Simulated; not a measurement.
## Screening insulators for a gate stack

Plane-wave DFT, PBE, scalar-relativistic PAW potentials, cutoff 420 eV, no spin-orbit coupling; no spin polarisation. Relaxed crystals; ε∞, Born charges and zone-centre modes by linear response, the static permittivity ε0 as ε∞ plus the sum over polar modes (harmonic, 0 K, means of the diagonal; stability checked at Γ only), gaps on the k mesh. A strong mode gives over 5 % of ε0 − ε∞.

```tsv
crystal	k mesh	gap (eV)	ε∞	largest Born charge (e)	lowest strong polar mode (cm⁻¹)
YOF (R-3m)	6×6×6	4.98	3.41	3.68	212
BN (F-43m)	12×12×12	4.46	4.61	1.91	1026
MgO (Fm-3m)	10×10×10	4.46	3.24	2.00	365
HfO₂ (Fm-3m)	8×8×8	3.75	5.30	5.54	216
CaF₂ (Fm-3m)	8×8×8	7.14	2.26	2.36	228
```

Question: Order these by static permittivity, and say what decides it.

Answer: HfO₂ (Fm-3m) 41.4, YOF (R-3m) 14.1, MgO (Fm-3m) 11.2, CaF₂ (Fm-3m) 8.7, BN (F-43m) 7.0. The lattice part ε0 − ε∞ is a sum over polar modes of terms that go as (mode charge)²/(Mω² V), with M the moving mass and V the cell volume. Mω² is the mode's spring constant, so weak springs, large Born charges and dense packing raise it. It is largest in HfO₂ (Fm-3m) (36.1), although YOF (R-3m) has the lowest strong polar mode: frequency alone doesn't decide, since heavy atoms lower it without weakening the springs, and small charges or a roomy cell weaken the response.

Question: How thick may each film be at an equivalent oxide thickness of 1 nm, and which holds back direct tunnelling best?

Answer: A film of permittivity κ = ε0 and thickness t has the capacitance of SiO₂ (κ = 3.9) of thickness t × 3.9/κ, so t = κ/3.9 nm: YOF (R-3m) 3.6 nm, BN (F-43m) 1.8 nm, MgO (Fm-3m) 2.9 nm, HfO₂ (Fm-3m) 10.6 nm, CaF₂ (Fm-3m) 2.2 nm. The tunnelling current falls as exp(−2t√(2m*Φ)/ħ), so at fixed capacitance the exponent goes as κ√(m*Φ). Band offsets and tunnelling masses weren't computed; with a barrier in proportion to the gap and equal masses the measure is κ√E_g: HfO₂ (Fm-3m) 80, YOF (R-3m) 31, MgO (Fm-3m) 24, CaF₂ (Fm-3m) 23, BN (F-43m) 15. By it HfO₂ (Fm-3m) leads, with the highest κ too. A real choice also needs offsets of over 1 eV to both bands of the channel, stability against it, and few traps; Kohn–Sham gaps are too small and ε∞ somewhat too large, and films are often amorphous or of another phase. Values over 25 (HfO₂ (Fm-3m)) rest on soft modes, whose harmonic frequency hangs on volume and functional, and can be off by tens of per cent or more; films over some 5 nm leak through traps and over the barrier rather than by direct tunnelling, and let the drain field fringe into a short channel. Cubic ZrO₂ and HfO₂ are high-temperature phases, unstable at the zone boundary at 0 K; the monoclinic phase has about half the permittivity.

Cost: about 3.5 core-minutes for the runs cited, on AMD EPYC 9R45 (Zen 5), Intel Xeon Platinum 8259CL (Skylake/Cascade Lake), Intel Xeon Platinum 8488C (Sapphire Rapids) and other processors (shared hosts).